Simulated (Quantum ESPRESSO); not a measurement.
CdS (Greenockite), 4 atoms in the cell. Symmetry: P6_3mc, No. 186, hexagonal system. The conventional cell has a = 4.150 Å, b = 4.150 Å, c = 6.737 Å, α = 90.00°, β = 90.00°, γ = 120.00°. Cd (site symmetry 3m) has 4 S at 2.53 to 2.54 Å as nearest neighbours. S (site symmetry 3m) has 4 Cd at 2.53 to 2.54 Å as nearest neighbours. 

| Property | Result |
| --- | --- |
| Program | Quantum ESPRESSO 7.5 |
| Task | single point |
| Functional | PBE0 |
| Potentials or basis | SG15 PBE 1.2 |
| Cutoff | 952 eV |
| Density cutoff | 3810 eV |
| k mesh | 3 × 3 × 2 |
| Occupations | fixed |
| Spin | no spin polarisation |
| q mesh for exact exchange | 3 × 3 × 2 |
| Cutoff for exact exchange | 1904.8 eV |
| Mixing beta | 0.5 |
| Most SCF iterations | 120 |
| SCF threshold | 1e-07 Ry |

Potentials or basis: SG15 PBE 1.2.

Command:

```console
$ OMP_NUM_THREADS=1 mpirun -n 2 pw.x -in pw.in > pw.out
```

Hardware: 2 MPI ranks on Arm Neoverse V2, on a shared host.

**Question.** How long does it take, and how much memory?

**Answer.** Run time: 4.2 min on 2 MPI ranks on Arm Neoverse V2, with other jobs on the host, peak memory 0.56 GiB a rank. Counts: scf iterations 11, k pools 1, bands 30, k points 6, g dense 53671.
